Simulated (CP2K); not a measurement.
## AlRh under changes of volume

One of the cells (13.196 Å³/atom); the others are scaled copies at fixed shape and fractional positions:

```xyz
2
Lattice="2.9773 0.0000 0.0000 0.0000 2.9773 0.0000 0.0000 0.0000 2.9773" Properties=species:S:1:pos:R:3 pbc="T T T"
Rh    1.4887    1.4887    1.4887
Al    0.0000    0.0000    0.0000
```

The cell comes from a database or a generator and needn't be the stable form of this composition.

- Program: CP2K 2026.2
- Functional: PBEsol
- Potentials or basis: POTENTIAL_UZH Rh GTH-PBE-q17, Al GTH-PBE-q3; TZVP-MOLOPT-PBE-GTH basis
- Density cutoff: 6123 eV
- k mesh: 9 × 9 × 9
- Occupations: fermi-dirac, width 0.05 eV
- Spin: no spin polarisation

| volume (Å³/atom) | energy over the lowest point (meV/atom) | pressure (GPa) |
| --- | --- | --- |
| 12.404 | 42.04 | 16.6 |
| 12.668 | 19.53 | 10.9 |
| 12.932 | ? | ? |
| 13.196 | 0.00 | 1.3 |
| 13.460 | 1.26 | -2.7 |
| 13.724 | 8.87 | -6.4 |
| 13.988 | 22.16 | -9.6 |

What does the run at 12.932 Å³/atom give?

Energy over the lowest point 5.82 meV/atom; pressure 5.9 GPa.

Worked out: A Birch-Murnaghan fit of order 3 (a polynomial in V^(-2/3)) to the other rows has its minimum at 13.28 Å³/atom with B0 = V·E''(V) = 209 GPa and B' = 4.5. It gives 5.82 meV/atom at 12.932 Å³/atom, against the run's 5.82, and -dE/dV = 5.8 GPa, against 5.9.

Energies are extrapolated to zero smearing.

Caveats: the potentials were made for another functional, which shifts forces and pressure; the basis of atomic orbitals isn't converged, which shifts pressures, moduli and gaps.

Run times: 7 timed runs behind this (PBEsol single point; inputs of 2 atoms) took 68 to 85 s of wall time each (median 75 s), on one thread of Arm Neoverse V2. Launch command: `OMP_NUM_THREADS=1 cp2k.psmp -i alrh_eos.inp -o alrh_eos.out`. The hosts were shared with other jobs, which can slow a run.
